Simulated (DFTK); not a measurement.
Runs of DFTK 0.8.2 on SnS. It takes space group Fm-3m (No. 225, cubic). Conventional cell: a = 5.800 Å, b = 5.800 Å, c = 5.800 Å, α = 90.00°, β = 90.00°, γ = 90.00°. Sn (site symmetry m-3m) is surrounded by 6 S at 2.90 Å. S (site symmetry m-3m) has 6 Sn at 2.90 Å as nearest neighbours. Measurements of this composition are mostly on another form, of space group No. 62.

```csv
potentials or basis,cutoff (eV),valence electrons,gap on the mesh (eV),pressure (GPa)
dojo.nc.sr.pbe.v0_4_1.standard.upf (PBE),980,"S 6, Sn 14",0.62,1.3
"cp2k.nc.sr.pbe.v0_1.largecore.gth (PBE, GTH)",1116,"S 6, Sn 4",0.62,1.7
"cp2k.nc.sr.pbe.v0_1.semicore.gth (PBE, GTH)",1116,"S 6, Sn 4",0.62,1.7
SPMS 1.0 (PBE),1225,"S 6, Sn 14",0.62,1.4
SG15 1.2 (PBE),1225,"S 6, Sn 14",(a),1.4
```

Alike in all rows: task single point; level PBE; no spin polarisation; cell as given; k mesh 8 × 8 × 8; smearing fermi-dirac 0.05 eV.

Task: Fill in the values left out.

Result: (a) 0.63.

Caveats: spin-orbit coupling is left out, which moves the levels of the heavy elements; GTH potentials come without recommended cutoffs, and this one wasn't checked for convergence (some runs).

A k mesh can miss the band edges, and the runs leave out spin-orbit coupling on Sn.

Timing: 5 timed runs behind this (PBE single point; inputs of 2 atoms) took 79 s to 4.5 min of wall time each (median 85 s), on one thread of AMD EPYC 9R45 (Zen 5) or Intel Xeon Platinum 8259CL (Skylake/Cascade Lake). Launch command: `julia --threads=1 run.jl`. The hosts were shared with other jobs.
